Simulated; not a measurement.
# NiI2: magnetism under pressure and tension

Aim: scale the cell of NiI2 and follow its moments, with and without spin polarisation. The runs shown use LAPW. Companion runs by PAW are cited. Its runs: free moments (LAPW); volume scaled by 0.66 (LAPW); volume scaled by 0.66, no spin polarisation (LAPW); volume scaled by 0.74 (LAPW); volume scaled by 0.74, no spin polarisation (LAPW); volume scaled by 0.8 (LAPW).

The COD entry's cell or inner coordinates are ideal or old and differ from later refinements, so a difference from it is no clean test against experiment.

Method: DFT, PBE, all-electron LAPW, scalar-relativistic.

### 1 The system as given

The structure is trigonal, space group R-3m (No. 166). The conventional cell has a = 3.892 Å, b = 3.892 Å, c = 19.634 Å, α = 90.00°, β = 90.00°, γ = 120.00°. Ni (site symmetry -3m) has 6 I at 2.78 Å as nearest neighbours. Around I (site symmetry 3m) lie 3 Ni at 2.78 Å.

As a file:

```
Ni I
1.0
     1.94600    1.12352    6.54467
    -1.94600    1.12352    6.54467
     0.00000   -2.24705    6.54467
Ni I
1 2
Direct
  0.00000 0.00000 0.00000
  0.25000 0.25000 0.25000
  0.75000 0.75000 0.75000
```

Atoms are numbered in the order of the input: Ni1, I2, I3.

### 2 Free moments, LAPW

input.yaml

```yaml
crystal:
  lattice:
    - [1.946, 1.1235236238, 6.5446666667]
    - [-1.946, 1.1235236238, 6.5446666667]
    - [0.0, -2.2470472477, 6.5446666667]
  atoms:
    - { symbol: Ni, position: [0.0, 0.0, 0.0], spin: 1.5 }
    - { symbol: I, position: [0.25, 0.25, 0.25] }
    - { symbol: I, position: [0.75, 0.75, 0.75] }
magnetization:
  spin_polarized: true
kpoints:
  mp_grid: { grid: [10, 10, 10] }
scf:
  occupations: { method: fermi_dirac, width: 0.1 }
  lower_state_search: "off"
hamiltonian:
  xc: pbe
  pseudopotentials: { kind: all_electron, lapw: { basis_error: 0.001 } }
output:
  forces: true
  stress: true
  eigenvalues: false
  populations: true
```

The run is started by

```
$ dft run input.yaml --threads 2 --pin off --max-ram 6144MiB --backend cpu --events-out ev --progress --plain --runs-dir out
```

Log, shortened:

```text
settings of this run that can trade accuracy for cost: output.eigenvalues: false. Do not mix this run's numbers with those of runs without the same settings; the input reference describes each key
Ni: projections on atomic orbitals take those of the free atom 1s2 2s2 2p6 3s2 3p6 3d8 4s2, of charge +0.00 (hamiltonian.pseudopotentials.projection_atoms)
I: projections on atomic orbitals take those of the free atom 1s2 2s2 2p6 3s2 3p6 3d10 4s2 4p6 4d10 5s2 5p5, of charge +0.00 (hamiltonian.pseudopotentials.projection_atoms)
LAPW: plane waves up to 7.984 Å⁻¹, error target 1.0e-3 eV per atom; small_component_spin mean_spin; Ni in spheres of 1.379 Å, 18 of its electrons in bands, Dirac shells []; I in spheres of 1.400 Å, 25 of its electrons in bands, Dirac shells []
[...]
Pseudopotentials: kind: all_electron
Pseudopotential: Ni, LAPW, valence charge 18, Koelling and Harmon's equation, gaussian nucleus
Pseudopotential: I, LAPW, valence charge 25, Koelling and Harmon's equation, gaussian nucleus
Functional definition: PBE
[...]
Crystal: 3 atoms, lattice volume = 85.855 Å³
Basis set: ecut = 242.87040941434012 eV, 713 PW (Γ), FFT grids on a1−a3, a2−a3, a3, exchange–correlation at level 2
Bands: 42, of which v1, the nominal top of the filled ones, is band 34 counted from 1 (33 counted from 0)
Symmetry: 12 space group operations
Space group: R-3m (ITA 166), of the structure as read, at distance tolerance 4.4e-5 Å
[...]
SCF iter  19: F=-428666.878550 eV  HF=-428666.878550 eV  |F-HF|=8.35e-8  |Δ(HF+E_count)|=   1.17e-7  Δρ=2.63e-6 (↑2.17e-6 ↓2.63e-6)  dr2=6.60e-8  dr2_m=2.21e-10  M=1.889 μB ∫|m|=1.954 μB  ethr=4.76e-11  ⟨swp⟩=3.0  Hψ=29773  notcnv=0
[...]
SCF converged after 19 iterations
Magnetization: 1.8895 μB (34.9447 up, 33.0553 down)
Absolute magnetization: 1.9536 μB (∫|ρ↑−ρ↓|)
Spin contamination: 0.0097 ħ² per cell (⟨S²⟩ above its minimum at these occupations)
Per-site moments (μB) at R_I (Å): [(1.245498961881978, 1.3793620319043232), (0.24470513117331905, 1.4002534926183838), (0.24470513117331905, 1.4002534926183838)]
Free energy (F): -428666.878550 eV
[...]
E sigma→0 (E₀):  -428666.861351 eV
Entropy (-TS):   -0.034398 eV (-11.466 meV/atom)
Fermi energy:    10.041459 eV
[...]
--- Forces (eV/Å), atoms counted from 1 ---
  atom   1  Ni    -0.00000000     0.00000000    -0.00000000
  atom   2  I      0.00000000    -0.00000000     0.79289803
  atom   3  I      0.00000000     0.00000000    -0.79289803
[...]
--- Stress (GPa, compression-positive) ---
        0.512923      -0.000000       0.000000
        0.000000       0.512923       0.000000
        0.000000       0.000000      -1.920315
  P = ⅓ Tr σ = -0.2982 GPa (-2.982 kbar)
--- Löwdin populations: 3 sites ---
  site symbol       q [e]    m [muB]
     0     Ni     27.3252     1.2180
     1      I     53.2223     0.3406
     2      I     53.2223     0.3406
  spilling = 0.001719 (of n_electrons = 134.000000)
settings of this run that can trade accuracy for cost: output.eigenvalues: false. Do not mix this run's numbers with those of runs without the same settings; the input reference describes each key
```

It took 2.2 min on 2 threads of Arm Neoverse V1, shared host; peak memory 1.2 GiB.

Read from it: total moment 1.89 μB; site moments Ni1 1.25, I2 0.24, I3 0.24 μB; pressure -0.30 GPa.

### 3 Volume scaled by 0.66, LAPW

input.yaml: that of step 2 with these lines changed.

```diff
@@ -2,5 +2,5 @@
   lattice:
-    - [1.946, 1.1235236238, 6.5446666667]
-    - [-1.946, 1.1235236238, 6.5446666667]
-    - [0.0, -2.2470472477, 6.5446666667]
+    - [1.6943019647, 0.9782056954, 5.6981714243]
+    - [-1.6943019647, 0.9782056954, 5.6981714243]
+    - [0.0, -1.9564113908, 5.6981714243]
   atoms:
```

The run is started by

```
$ dft run input.yaml --threads 2 --pin off --max-ram 6144MiB --backend cpu --events-out ev --progress --plain --runs-dir out
```

Log, shortened:

```text
settings of this run that can trade accuracy for cost: output.eigenvalues: false. Do not mix this run's numbers with those of runs without the same settings; the input reference describes each key
Ni: projections on atomic orbitals take those of the free atom 1s2 2s2 2p6 3s2 3p6 3d8 4s2, of charge +0.00 (hamiltonian.pseudopotentials.projection_atoms)
I: projections on atomic orbitals take those of the free atom 1s2 2s2 2p6 3s2 3p6 3d10 4s2 4p6 4d10 5s2 5p5, of charge +0.00 (hamiltonian.pseudopotentials.projection_atoms)
LAPW: plane waves up to 9.498 Å⁻¹, error target 1.0e-3 eV per atom; small_component_spin mean_spin; Ni in spheres of 1.191 Å, 18 of its electrons in bands, Dirac shells []; I in spheres of 1.229 Å, 25 of its electrons in bands, Dirac shells []
[...]
[... 4 set-up lines as earlier in the session ...]
[...]
WARN: the starting moments were not kept: the SCF closed with an absolute magnetisation of 6.0e-6 μB, where they sum to 1.5 μB in size (1 site). That is at most 0.1 of that sum. Measured as dr2_m measures the in/out step, that magnetisation stands 3.2e-12 eV from none, at or under the [...]
Per-site moments (μB) at R_I (Å): [(2.9998285135945935e-6, 1.1911894559724872), (6.729259638404983e-7, 1.2289071752242031), (6.729259638404983e-7, 1.2289071752242031)]
Free energy (F): -428664.652608 eV
[...]
E sigma→0 (E₀):  -428664.617631 eV
Entropy (-TS):   -0.069953 eV (-23.318 meV/atom)
Fermi energy:    18.871851 eV
[...]
--- Forces (eV/Å), atoms counted from 1 ---
  atom   1  Ni    -0.00000000     0.00000000     0.00000000
  atom   2  I     -0.00000000     0.00000000    -2.28838511
  atom   3  I      0.00000000    -0.00000000     2.28838511
[...]
--- Stress (GPa, compression-positive) ---
       40.547229       0.000000      -0.000000
        0.000000      40.547229      -0.000000
       -0.000000      -0.000000      33.251960
  P = ⅓ Tr σ = 38.1155 GPa (381.155 kbar)
--- Löwdin populations: 3 sites ---
  site symbol       q [e]    m [muB]
     0     Ni     27.5954     0.0000
     1      I     52.9777     0.0000
     2      I     52.9777     0.0000
  spilling = 0.003353 (of n_electrons = 134.000000)
settings of this run that can trade accuracy for cost: output.eigenvalues: false. Do not mix this run's numbers with those of runs without the same settings; the input reference describes each key
```

Wall time 2.6 min (2 threads of Arm Neoverse V1, shared host); peak memory 1.4 GiB.

In short: total moment 0.00 μB; site moments Ni1 0.00, I2 0.00, I3 0.00 μB; pressure 38.12 GPa.

### 4 Volume scaled by 0.66, no spin polarisation, LAPW

input.yaml: that of step 3 with these lines changed.

```diff
@@ -6,7 +6,5 @@
   atoms:
-    - { symbol: Ni, position: [0.0, 0.0, 0.0], spin: 1.5 }
+    - { symbol: Ni, position: [0.0, 0.0, 0.0] }
     - { symbol: I, position: [0.25, 0.25, 0.25] }
     - { symbol: I, position: [0.75, 0.75, 0.75] }
-magnetization:
-  spin_polarized: true
 kpoints:
@@ -23,2 +21 @@
   eigenvalues: false
-  populations: true
```

The run is started by

```
$ dft run input.yaml --threads 2 --pin off --max-ram 6144MiB --backend cpu --events-out ev --progress --plain --runs-dir out
```

Log, shortened:

```text
settings of this run that can trade accuracy for cost: output.eigenvalues: false. Do not mix this run's numbers with those of runs without the same settings; the input reference describes each key
LAPW: plane waves up to 9.498 Å⁻¹, error target 1.0e-3 eV per atom; small_component_spin mean_spin; Ni in spheres of 1.191 Å, 18 of its electrons in bands, Dirac shells []; I in spheres of 1.229 Å, 25 of its electrons in bands, Dirac shells []
[...]
[... 4 set-up lines as earlier in the session ...]
[...]
Crystal: 3 atoms, lattice volume = 56.664 Å³
Basis set: ecut = 343.7176286029248 eV, 821 PW (Γ), FFT grids on a1−a3, a2−a3, a3, exchange–correlation at level 2
[...]
SCF iter   8: F=-428664.652610 eV  HF=-428664.652610 eV  |F-HF|=9.90e-9  |Δ(HF+E_count)|=   5.57e-7  Δρ=8.70e-6  dr2=3.49e-8  ethr=6.28e-10  ⟨swp⟩=3.0  Hψ=14251  notcnv=0
[...]
SCF converged after 8 iterations
Free energy (F): -428664.652610 eV
[...]
E sigma→0 (E₀):  -428664.617634 eV
Entropy (-TS):   -0.069953 eV (-23.318 meV/atom)
Fermi energy:    18.871820 eV
[...]
--- Forces (eV/Å), atoms counted from 1 ---
  atom   1  Ni     0.00000000     0.00000000     0.00000000
  atom   2  I      0.00000000     0.00000000    -2.28836880
  atom   3  I      0.00000000    -0.00000000     2.28836880
[...]
--- Stress (GPa, compression-positive) ---
       40.547068       0.000000      -0.000000
        0.000000      40.547068      -0.000000
       -0.000000      -0.000000      33.251720
  P = ⅓ Tr σ = 38.1153 GPa (381.153 kbar)
settings of this run that can trade accuracy for cost: output.eigenvalues: false. Do not mix this run's numbers with those of runs without the same settings; the input reference describes each key
```

Run time: 40 s. Hardware: 2 threads of Arm Neoverse V1, shared host; peak memory 0.95 GiB.

Result: pressure 38.12 GPa.

### 5 Volume scaled by 0.74, LAPW

input.yaml

```yaml
crystal:
  lattice:
    - [1.7601651141, 1.0162318024, 5.919678289]
    - [-1.7601651141, 1.0162318024, 5.919678289]
    - [0.0, -2.0324636049, 5.919678289]
  atoms:
    - { symbol: Ni, position: [0.0, 0.0, 0.0], spin: 1.5 }
    - { symbol: I, position: [0.25, 0.25, 0.25] }
    - { symbol: I, position: [0.75, 0.75, 0.75] }
magnetization:
  spin_polarized: true
kpoints:
  mp_grid: { grid: [10, 10, 10] }
scf:
  occupations: { method: fermi_dirac, width: 0.1 }
  lower_state_search: "off"
hamiltonian:
  xc: pbe
  pseudopotentials: { kind: all_electron, lapw: { basis_error: 0.001 } }
output:
  forces: true
  stress: true
  eigenvalues: false
  populations: true
```

The run is started by

```
$ dft run input.yaml --threads 2 --pin off --max-ram 6144MiB --backend cpu --events-out ev --progress --plain --runs-dir out
```

Log, shortened:

```text
settings of this run that can trade accuracy for cost: output.eigenvalues: false. Do not mix this run's numbers with those of runs without the same settings; the input reference describes each key
Ni: projections on atomic orbitals take those of the free atom 1s2 2s2 2p6 3s2 3p6 3d8 4s2, of charge +0.00 (hamiltonian.pseudopotentials.projection_atoms)
I: projections on atomic orbitals take those of the free atom 1s2 2s2 2p6 3s2 3p6 3d10 4s2 4p6 4d10 5s2 5p5, of charge +0.00 (hamiltonian.pseudopotentials.projection_atoms)
LAPW: plane waves up to 9.063 Å⁻¹, error target 1.0e-3 eV per atom; small_component_spin mean_spin; Ni in spheres of 1.240 Å, 18 of its electrons in bands, Dirac shells []; I in spheres of 1.274 Å, 25 of its electrons in bands, Dirac shells []
[...]
[... 4 set-up lines as earlier in the session ...]
[...]
WARN: the starting moments were not kept: the SCF closed with an absolute magnetisation of 2.3e-5 μB, where they sum to 1.5 μB in size (1 site). That is at most 0.1 of that sum. Measured as dr2_m measures the in/out step, that magnetisation stands 6.2e-11 eV from none, at or under the [...]
Per-site moments (μB) at R_I (Å): [(1.4573213846347244e-5, 1.2397761203872792), (2.460915247581852e-6, 1.2743977115297382), (2.460915247581852e-6, 1.2743977115297382)]
Free energy (F): -428665.848441 eV
[...]
E sigma→0 (E₀):  -428665.803692 eV
Entropy (-TS):   -0.089499 eV (-29.833 meV/atom)
Fermi energy:    16.150554 eV
[...]
--- Forces (eV/Å), atoms counted from 1 ---
  atom   1  Ni     0.00000000     0.00000000     0.00000000
  atom   2  I     -0.00000000     0.00000000    -0.97182234
  atom   3  I      0.00000000    -0.00000000     0.97182234
[...]
--- Stress (GPa, compression-positive) ---
       21.258329      -0.000000       0.000000
       -0.000000      21.258329       0.000000
        0.000000       0.000000      15.766753
  P = ⅓ Tr σ = 19.4278 GPa (194.278 kbar)
--- Löwdin populations: 3 sites ---
  site symbol       q [e]    m [muB]
     0     Ni     27.5501     0.0000
     1      I     53.0341     0.0000
     2      I     53.0341     0.0000
  spilling = 0.002848 (of n_electrons = 134.000000)
settings of this run that can trade accuracy for cost: output.eigenvalues: false. Do not mix this run's numbers with those of runs without the same settings; the input reference describes each key
```

Run time: 3.4 min. Hardware: 2 threads of Arm Neoverse V1, shared host; peak memory 1.4 GiB.

Read from it: total moment 0.00 μB; site moments Ni1 0.00, I2 0.00, I3 0.00 μB; pressure 19.43 GPa.

### 6 Volume scaled by 0.74, no spin polarisation, LAPW

input.yaml: that of step 5 with these lines changed.

```diff
@@ -6,7 +6,5 @@
   atoms:
-    - { symbol: Ni, position: [0.0, 0.0, 0.0], spin: 1.5 }
+    - { symbol: Ni, position: [0.0, 0.0, 0.0] }
     - { symbol: I, position: [0.25, 0.25, 0.25] }
     - { symbol: I, position: [0.75, 0.75, 0.75] }
-magnetization:
-  spin_polarized: true
 kpoints:
@@ -23,2 +21 @@
   eigenvalues: false
-  populations: true
```

The run is started by

```
$ dft run input.yaml --threads 2 --pin off --max-ram 6144MiB --backend cpu --events-out ev --progress --plain --runs-dir out
```

Log, shortened:

```text
settings of this run that can trade accuracy for cost: output.eigenvalues: false. Do not mix this run's numbers with those of runs without the same settings; the input reference describes each key
LAPW: plane waves up to 9.063 Å⁻¹, error target 1.0e-3 eV per atom; small_component_spin mean_spin; Ni in spheres of 1.240 Å, 18 of its electrons in bands, Dirac shells []; I in spheres of 1.274 Å, 25 of its electrons in bands, Dirac shells []
[...]
[... 4 set-up lines as earlier in the session ...]
[...]
Crystal: 3 atoms, lattice volume = 63.532 Å³
Basis set: ecut = 312.974939800011 eV, 791 PW (Γ), FFT grids on a1−a3, a2−a3, a3, exchange–correlation at level 2
[...]
SCF iter   8: F=-428665.848444 eV  HF=-428665.848444 eV  |F-HF|=1.34e-8  |Δ(HF+E_count)|=   5.45e-7  Δρ=7.18e-6  dr2=2.46e-8  ethr=4.56e-10  ⟨swp⟩=3.0  Hψ=14568  notcnv=0
[...]
SCF converged after 8 iterations
Free energy (F): -428665.848444 eV
[...]
E sigma→0 (E₀):  -428665.803695 eV
Entropy (-TS):   -0.089498 eV (-29.833 meV/atom)
Fermi energy:    16.150519 eV
[...]
--- Forces (eV/Å), atoms counted from 1 ---
  atom   1  Ni     0.00000000     0.00000000     0.00000000
  atom   2  I     -0.00000000     0.00000000    -0.97181994
  atom   3  I      0.00000000    -0.00000000     0.97181994
[...]
--- Stress (GPa, compression-positive) ---
       21.258260      -0.000000      -0.000000
       -0.000000      21.258260       0.000000
        0.000000       0.000000      15.766606
  P = ⅓ Tr σ = 19.4277 GPa (194.277 kbar)
settings of this run that can trade accuracy for cost: output.eigenvalues: false. Do not mix this run's numbers with those of runs without the same settings; the input reference describes each key
```

It took 39 s on 2 threads of Arm Neoverse V1, shared host; peak memory 0.94 GiB.

Read from it: pressure 19.43 GPa.

(Continued in part 2 of 2.)
